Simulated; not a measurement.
**Structures of Bi2Pt: which is lowest?**

Plane-wave DFT with scalar-relativistic PAW potentials, cutoff 420 eV, Γ-centred meshes chosen by cell and gap, Gaussian smearing with energies taken to zero width. Every cell was relaxed (cell and atoms) in a run of its own, within the symmetry of its start. Functional: PBEsol.

Relaxed structures (starts from databases or built by putting these elements on another compound's sites):
A. P-3m1, 3 atoms in the computed cell, a = 4.027 Å, c = 5.606 Å; sites (symmetry × multiplicity) Bi 3m. × 2, Pt -3m. × 1; start: database
B. Pa-3, 12 atoms in the computed cell, a = 6.722 Å; sites (symmetry × multiplicity) Bi .3. × 8, Pt .-3. × 4; start: database

Question: Rank them by energy. Could pressure change the order?

Answer:
```csv
structure,group,E − E(lowest) (meV/atom),V (Å³/atom),gap on mesh (eV)
B,Pa-3,0.0,25.31,0.00
A,P-3m1,41,26.24,0.00
```

B is lowest, 41 meV/atom under A. The lowest is also the densest of these, so pressure wouldn't bring one of the others in at first order. Other structures may lie lower than all of these, and vibrations aren't counted.

Spin-orbit coupling is left out, which matters for the bands of heavy elements. For Tl, Pb and Bi spin-orbit coupling shifts energies too.

Time and hardware: of two timed runs behind this (PBEsol cell relaxation; inputs of 3 to 12 atoms), the shorter took 64 s of wall time and the longer 96 s, on 1 to 4 threads of Arm Neoverse V2 (where recorded). Some hosts were shared with other jobs. The program was a development build.
